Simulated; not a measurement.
MnIr: equation of state with PBEsol

The system is MnIr.

```
Ir Mn
1.0
     2.72590    0.00000    0.00000
     0.00000    2.72590    0.00000
     0.00000    0.00000    3.64300
Ir Mn
1 1
Direct
  0.00000 0.00000 0.00000
  0.50000 0.50000 0.50000
```

```json
{
 "Program": "unnamed code",
 "Task": "equation of state",
 "Functional": "PBEsol",
 "Potentials or basis": "all-electron LAPW, scalar-relativistic",
 "Basis error allowed": "0.0005 eV/atom",
 "k mesh": "10 × 10 × 7",
 "Occupations": "fermi-dirac, width 0.05 eV",
 "Spin": "collinear spin, ferromagnetic start",
 "Starting moments": "[0.6, 4.0] μB"
}
```

```yaml
Equilibrium_volume: "12.61 Å³/atom (rough: see the caveat)"
Bulk_modulus_at_fixed_shape_and_positions: 533 GPa (rough)
```

Energy against volume, from the lowest point:
```
volume (Å³/atom)  energy (meV/atom)
          12.723               0.00
          12.993              15.84
          13.264              39.42
          13.535              70.25
          13.805             107.32
          14.076             132.90
          14.347             162.51
```

All runs of the series together: 16 min on 2 threads of AMD EPYC (Zen 3), on a shared host.

Caveat: the fit is doubtful: noisy points or a state that changes with volume; the minimum lies near or beyond the end of the volumes run; the cell was scaled at fixed shape and fractional positions, which overstates the stiffness of a crystal with free parameters, most of all of layers and chains; the starting moments weren't kept. The run has no spin-orbit coupling, so splittings on Ir are missing.
